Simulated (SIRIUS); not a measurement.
# Ti3AlN (Pm-3m) in SIRIUS: reference runs, part 4 of 4

SIRIUS 7.12.0.

**8. Equation of state, PBE, 14.79 Å³/atom (volume scaled by 1.06)**

File sirius.json:

```json
{
  "control": {
    "processing_unit": "cpu",
    "std_evp_solver_name": "lapack",
    "gen_evp_solver_name": "lapack",
    "verbosity": 2,
    "print_forces": false,
    "ortho_rf": true,
    "use_second_variation": true,
    "rmt_max": 3.0,
    "num_bands_to_print": 24,
    "save_wf": true
  },
  "parameters": {
    "electronic_structure_method": "full_potential_lapwlo",
    "xc_functionals": ["XC_GGA_X_PBE", "XC_GGA_C_PBE"],
    "core_relativity": "dirac",
    "valence_relativity": "iora",
    "num_fv_states": 42,
    "smearing": "fermi_dirac",
    "smearing_width": 0.0018374661,
    "pw_cutoff": 24,
    "gk_cutoff": 4.67,
    "lmax_apw": 12,
    "lmax_rho": 8,
    "lmax_pot": 8,
    "num_mag_dims": 0,
    "auto_rmt": 0,
    "ngridk": [7, 7, 7],
    "shiftk": [0, 0, 0],
    "num_dft_iter": 80,
    "energy_tol": 1e-07,
    "density_tol": 1e-05,
    "use_symmetry": true
  },
  "settings": {"tol_ne": 1e-10},
  "iterative_solver": {"type": "exact"},
  "mixer": {"type": "anderson", "beta": 0.5, "max_history": 8},
  "unit_cell": {
    "lattice_vectors": [[7.9326068064, 0.0, 0.0], [0.0, 7.9326068064, 0.0], [0.0, 0.0, 7.9326068064]],
    "atom_types": ["Al", "N", "Ti"],
    "atom_files": {"Al": "Al.json", "N": "N.json", "Ti": "Ti.json"},
    "atoms": {"Al": [[0.0, 0.0, 0.0]], "N": [[0.5, 0.5, 0.5]], "Ti": [[0.0, 0.5, 0.5], [0.5, 0.5, 0.0], [0.5, 0.0, 0.5]]}
  }
}
```

File Al.json:

```json
{
  "name": "aluminium",
  "symbol": "Al",
  "number": 13,
  "mass": 26.9815386,
  "rmin": 1e-06,
  "rmt": 2.15,
  "nrmt": 800,
  "rinf": 20.43,
  "core": "1s",
  "valence": [
    {"basis": [{"enu": 0.11, "dme": 0, "n": 0, "auto": 0}, {"enu": 0.11, "dme": 1, "n": 0, "auto": 0}]},
    {"l": 0, "n": 1, "basis": [{"enu": 0.1673, "dme": 0, "n": 0, "auto": 0}]},
    {"l": 1, "n": 2, "basis": [{"enu": 0.21, "dme": 0, "n": 0, "auto": 0}]},
    {"l": 2, "n": 3, "basis": [{"enu": 0.21, "dme": 0, "n": 0, "auto": 0}]},
    {"l": 3, "n": 4, "basis": [{"enu": 0.21, "dme": 0, "n": 0, "auto": 0}]}
  ],
  "lo": [
    {
      "l": 0,
      "basis": [{"enu": 0.1673, "dme": 0, "n": 0, "auto": 0}, {"enu": 0.1673, "dme": 1, "n": 0, "auto": 0}]
    },
    {
      "l": 0,
      "basis": [{"enu": -3.635, "dme": 0, "n": 2, "auto": 1}, {"enu": -3.635, "dme": 1, "n": 2, "auto": 1}]
    },
    {
      "l": 0,
      "basis": [{"enu": -3.635, "dme": 1, "n": 2, "auto": 1}, {"enu": 0.1673, "dme": 0, "n": 0, "auto": 0}]
    },
    {
      "l": 0,
      "basis": [{"enu": 0.1673, "dme": 0, "n": 0, "auto": 0}, {"enu": 3.6287, "dme": 0, "n": 0, "auto": 0}]
    },
    {"l": 1, "basis": [{"enu": 0.21, "dme": 0, "n": 0, "auto": 0}, {"enu": 0.21, "dme": 1, "n": 0, "auto": 0}]},
    {
      "l": 1,
      "basis": [{"enu": -2.2497, "dme": 0, "n": 2, "auto": 1}, {"enu": -2.2497, "dme": 1, "n": 2, "auto": 1}]
    },
    {
      "l": 1,
      "basis": [{"enu": -2.2497, "dme": 1, "n": 2, "auto": 1}, {"enu": 0.21, "dme": 0, "n": 0, "auto": 0}]
    },
    {"l": 1, "basis": [{"enu": 0.21, "dme": 0, "n": 0, "auto": 0}, {"enu": 4.1905, "dme": 0, "n": 0, "auto": 0}]},
    {"l": 2, "basis": [{"enu": 0.21, "dme": 0, "n": 0, "auto": 0}, {"enu": 0.21, "dme": 1, "n": 0, "auto": 0}]},
    {"l": 2, "basis": [{"enu": 0.21, "dme": 1, "n": 0, "auto": 0}, {"enu": 0.21, "dme": 2, "n": 0, "auto": 0}]},
    {"l": 2, "basis": [{"enu": 0.21, "dme": 0, "n": 0, "auto": 0}, {"enu": 3.5848, "dme": 0, "n": 0, "auto": 0}]},
    {"l": 3, "basis": [{"enu": 0.21, "dme": 0, "n": 0, "auto": 0}, {"enu": 0.21, "dme": 1, "n": 0, "auto": 0}]}
  ],
  "free_atom": [... radial grid and density of the free atom, the start of the SCF ...]
}
```

File N.json:

```json
{
  "name": "nitrogen",
  "symbol": "N",
  "number": 7,
  "mass": 14.0067,
  "rmin": 1e-06,
  "rmt": 1.5,
  "nrmt": 800,
  "rinf": 13.03,
  "core": "1s",
  "valence": [
    {"basis": [{"enu": 0.11, "dme": 0, "n": 0, "auto": 0}, {"enu": 0.11, "dme": 1, "n": 0, "auto": 0}]},
    {"l": 0, "n": 1, "basis": [{"enu": 0.0548, "dme": 0, "n": 0, "auto": 0}]},
    {"l": 1, "n": 2, "basis": [{"enu": 0.21, "dme": 0, "n": 0, "auto": 0}]},
    {"l": 2, "n": 3, "basis": [{"enu": 0.21, "dme": 0, "n": 0, "auto": 0}]},
    {"l": 3, "n": 4, "basis": [{"enu": 0.21, "dme": 0, "n": 0, "auto": 0}]}
  ],
  "lo": [
    {
      "l": 0,
      "basis": [{"enu": 0.0548, "dme": 0, "n": 0, "auto": 0}, {"enu": 0.0548, "dme": 1, "n": 0, "auto": 0}]
    },
    {
      "l": 0,
      "basis": [{"enu": 0.0548, "dme": 1, "n": 0, "auto": 0}, {"enu": 0.0548, "dme": 2, "n": 0, "auto": 0}]
    },
    {
      "l": 0,
      "basis": [{"enu": 0.0548, "dme": 0, "n": 0, "auto": 0}, {"enu": 5.3881, "dme": 0, "n": 0, "auto": 0}]
    },
    {"l": 1, "basis": [{"enu": 0.21, "dme": 0, "n": 0, "auto": 0}, {"enu": 0.21, "dme": 1, "n": 0, "auto": 0}]},
    {"l": 1, "basis": [{"enu": 0.21, "dme": 1, "n": 0, "auto": 0}, {"enu": 0.21, "dme": 2, "n": 0, "auto": 0}]},
    {"l": 1, "basis": [{"enu": 0.21, "dme": 0, "n": 0, "auto": 0}, {"enu": 6.3433, "dme": 0, "n": 0, "auto": 0}]},
    {"l": 2, "basis": [{"enu": 0.21, "dme": 0, "n": 0, "auto": 0}, {"enu": 0.21, "dme": 1, "n": 0, "auto": 0}]},
    {"l": 2, "basis": [{"enu": 0.21, "dme": 1, "n": 0, "auto": 0}, {"enu": 0.21, "dme": 2, "n": 0, "auto": 0}]},
    {"l": 2, "basis": [{"enu": 0.21, "dme": 0, "n": 0, "auto": 0}, {"enu": 7.1433, "dme": 0, "n": 0, "auto": 0}]},
    {"l": 3, "basis": [{"enu": 0.21, "dme": 0, "n": 0, "auto": 0}, {"enu": 0.21, "dme": 1, "n": 0, "auto": 0}]}
  ],
  "free_atom": [... radial grid and density of the free atom, the start of the SCF ...]
}
```

File Ti.json:

```json
{
  "name": "titanium",
  "symbol": "Ti",
  "number": 22,
  "mass": 47.867,
  "rmin": 1e-06,
  "rmt": 2.25,
  "nrmt": 800,
  "rinf": 17.51,
  "core": "1s2s2p",
  "valence": [
    {"basis": [{"enu": 0.11, "dme": 0, "n": 0, "auto": 0}, {"enu": 0.11, "dme": 1, "n": 0, "auto": 0}]},
    {"l": 0, "n": 1, "basis": [{"enu": 0.21, "dme": 0, "n": 0, "auto": 0}]},
    {"l": 1, "n": 2, "basis": [{"enu": 0.21, "dme": 0, "n": 0, "auto": 0}]},
    {"l": 2, "n": 3, "basis": [{"enu": 0.21, "dme": 0, "n": 0, "auto": 0}]},
    {"l": 3, "n": 4, "basis": [{"enu": 0.21, "dme": 0, "n": 0, "auto": 0}]}
  ],
  "lo": [
    {"l": 0, "basis": [{"enu": 0.21, "dme": 0, "n": 0, "auto": 0}, {"enu": 0.21, "dme": 1, "n": 0, "auto": 0}]},
    {
      "l": 0,
      "basis": [{"enu": -1.9103, "dme": 0, "n": 3, "auto": 1}, {"enu": -1.9103, "dme": 1, "n": 3, "auto": 1}]
    },
    {
      "l": 0,
      "basis": [{"enu": -1.9103, "dme": 1, "n": 3, "auto": 1}, {"enu": 0.21, "dme": 0, "n": 0, "auto": 0}]
    },
    {"l": 0, "basis": [{"enu": 0.21, "dme": 0, "n": 0, "auto": 0}, {"enu": 3.3705, "dme": 0, "n": 0, "auto": 0}]},
    {"l": 1, "basis": [{"enu": 0.21, "dme": 0, "n": 0, "auto": 0}, {"enu": 0.21, "dme": 1, "n": 0, "auto": 0}]},
    {
      "l": 1,
      "basis": [{"enu": -1.0503, "dme": 0, "n": 3, "auto": 1}, {"enu": -1.0503, "dme": 1, "n": 3, "auto": 1}]
    },
    {
      "l": 1,
      "basis": [{"enu": -1.0503, "dme": 1, "n": 3, "auto": 1}, {"enu": 0.21, "dme": 0, "n": 0, "auto": 0}]
    },
    {"l": 1, "basis": [{"enu": 0.21, "dme": 0, "n": 0, "auto": 0}, {"enu": 3.8446, "dme": 0, "n": 0, "auto": 0}]},
    {"l": 2, "basis": [{"enu": 0.21, "dme": 0, "n": 0, "auto": 0}, {"enu": 0.21, "dme": 1, "n": 0, "auto": 0}]},
    {"l": 2, "basis": [{"enu": 0.21, "dme": 1, "n": 0, "auto": 0}, {"enu": 0.21, "dme": 2, "n": 0, "auto": 0}]},
    {"l": 2, "basis": [{"enu": 0.21, "dme": 0, "n": 0, "auto": 0}, {"enu": 3.2915, "dme": 0, "n": 0, "auto": 0}]},
    {"l": 3, "basis": [{"enu": 0.21, "dme": 0, "n": 0, "auto": 0}, {"enu": 0.21, "dme": 1, "n": 0, "auto": 0}]},
    {"l": 3, "basis": [{"enu": 0.21, "dme": 0, "n": 0, "auto": 0}, {"enu": 3.647, "dme": 0, "n": 0, "auto": 0}]}
  ],
  "free_atom": [... radial grid and density of the free atom, the start of the SCF ...]
}
```

File sirius_start.json:

```json
{
  "control": {
    "processing_unit": "cpu",
    "std_evp_solver_name": "lapack",
    "gen_evp_solver_name": "lapack",
    "verbosity": 1,
    "print_forces": false,
    "ortho_rf": true,
    "use_second_variation": true,
    "rmt_max": 3.0,
    "num_bands_to_print": 24,
    "save_wf": false
  },
  "parameters": {
    "electronic_structure_method": "full_potential_lapwlo",
    "xc_functionals": ["XC_LDA_X", "XC_LDA_C_PW"],
    "core_relativity": "dirac",
    "valence_relativity": "iora",
    "num_fv_states": 42,
    "smearing": "fermi_dirac",
    "smearing_width": 0.0055123983,
    "pw_cutoff": 24,
    "gk_cutoff": 3.73,
    "lmax_apw": 12,
    "lmax_rho": 8,
    "lmax_pot": 8,
    "num_mag_dims": 0,
    "auto_rmt": 0,
    "ngridk": [3, 3, 3],
    "shiftk": [0, 0, 0],
    "num_dft_iter": 30,
    "energy_tol": 0.01,
    "density_tol": 0.05,
    "use_symmetry": true
  },
  "settings": {"tol_ne": 1e-10},
  "iterative_solver": {"type": "exact"},
  "mixer": {"type": "anderson", "beta": 0.5, "max_history": 8},
  "unit_cell": {
    "lattice_vectors": [[7.9326068064, 0.0, 0.0], [0.0, 7.9326068064, 0.0], [0.0, 0.0, 7.9326068064]],
    "atom_types": ["Al", "N", "Ti"],
    "atom_files": {"Al": "Al.json", "N": "N.json", "Ti": "Ti.json"},
    "atoms": {"Al": [[0.0, 0.0, 0.0]], "N": [[0.5, 0.5, 0.5]], "Ti": [[0.0, 0.5, 0.5], [0.5, 0.5, 0.0], [0.5, 0.0, 0.5]]}
  }
}
```

Run with:

```bash
> OMP_NUM_THREADS=2 sirius.scf --input=sirius_start.json --output=start.json
> OMP_NUM_THREADS=2 sirius.scf --input=sirius.json --output=output.json --task=1
```

It took 4.8 min on 2 threads of Arm Neoverse V2, shared host; peak memory 1.1 GiB.

The run converged. Its results:

| Quantity | Value |
| --- | --- |
| Free energy | -77803.0893 eV |
| Band gap on the k mesh | none (metal or under the smearing width) |
| All electrons inside the program's atomic spheres | Ti 20.08; Al 11.12; N 5.66 (radii Al 2.15, N 1.5, Ti 2.25 bohr) |

**9. Equation of state, PBE**

Potentials or basis: all-electron FP-LAPW, apw+lo standard.

This step only gathers the single runs of the series.

Results:

| Property | Result |
| --- | --- |
| Equilibrium volume | 14.06 Å³/atom |
| Bulk modulus | 162 GPa |
| Pressure derivative of the bulk modulus | 4.2 |

Energy against volume, from the lowest point:
| volume (Å³/atom) | energy (meV/atom) |
| --- | --- |
| 13.119 | 35.06 |
| 13.398 | 16.49 |
| 13.677 | 5.05 |
| 13.956 | 0.00 |
| 14.236 | 0.82 |
| 14.515 | 6.86 |
| 14.794 | 17.58 |
